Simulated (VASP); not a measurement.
A run of VASP 6.6.1 is set up as follows.

Contents of INCAR:

```
SYSTEM = SrFeO3
PREC = Accurate
ENCUT = 520
EDIFF = 1E-6
ISMEAR = -1
SIGMA = 0.05
LREAL = .FALSE.
LASPH = .TRUE.
NELM = 120
ALGO = Normal
ISIF = 2
LWAVE = .FALSE.
LCHARG = .TRUE.
ISPIN = 2
MAGMOM = 0 3 0 0 0
LORBIT = 11
LMAXMIX = 4
LDAU = .TRUE.
LDAUTYPE = 2
LDAUL = -1 2 -1
LDAUU = 0 2 0
LDAUJ = 0 0 0
LDAUPRINT = 1
GGA = PS
LELF = .TRUE.
LVHAR = .TRUE.
```

KPOINTS

```
regular mesh
0
G
  5 5 5
  0 0 0
```

File POSCAR:

```
SrFeO3
1.0
    3.8288137933      0.0000000000      0.0000000000
    0.0000000000      3.8288137933      0.0000000000
    0.0000000000      0.0000000000      3.8288137933
Sr Fe O
1 1 3
Direct
    0.0000000000      0.0000000000      0.0000000000
    0.5000000000      0.5000000000      0.5000000000
    0.5000000000      0.5000000000      0.0000000000
    0.5000000000      0.0000000000      0.5000000000
    0.0000000000      0.5000000000      0.5000000000
```

Potentials or basis: VASP PAW PBE potentials, release 64 (Sr_sv, Fe, O).

Launch:

```console
$ cat potpaw_PBE.64/Sr_sv/POTCAR potpaw_PBE.64/Fe/POTCAR potpaw_PBE.64/O/POTCAR > POTCAR
$ mpirun -np 1 vasp_std > vasp.out
```

Q: Estimate the pressure.

A: -2.2 GPa.

Q: Estimate the band gap on the k mesh.

A: None (metal or under the smearing width).

Eigenvalues of the final occupation matrices:
```csv
site,spin,trace,eigenvalues
site 2 d,1,4.63,0.84 0.84 0.98 0.98 0.98
site 2 d,2,1.40,0.24 0.24 0.24 0.35 0.35
```

Caveat: the PAW data sets were made with another functional, which shifts forces and pressure a little; a cell with one magnetic atom can't hold antiferromagnetic order, which such compounds often take. The state reached can hang on the start; a lower one may exist.

Time and hardware: the PBEsol+U single point behind this (5 atoms in its input) took 17 s of wall time on one MPI rank of Intel Xeon 6975P-C (Granite Rapids). The host was shared with other jobs, which can slow a run.
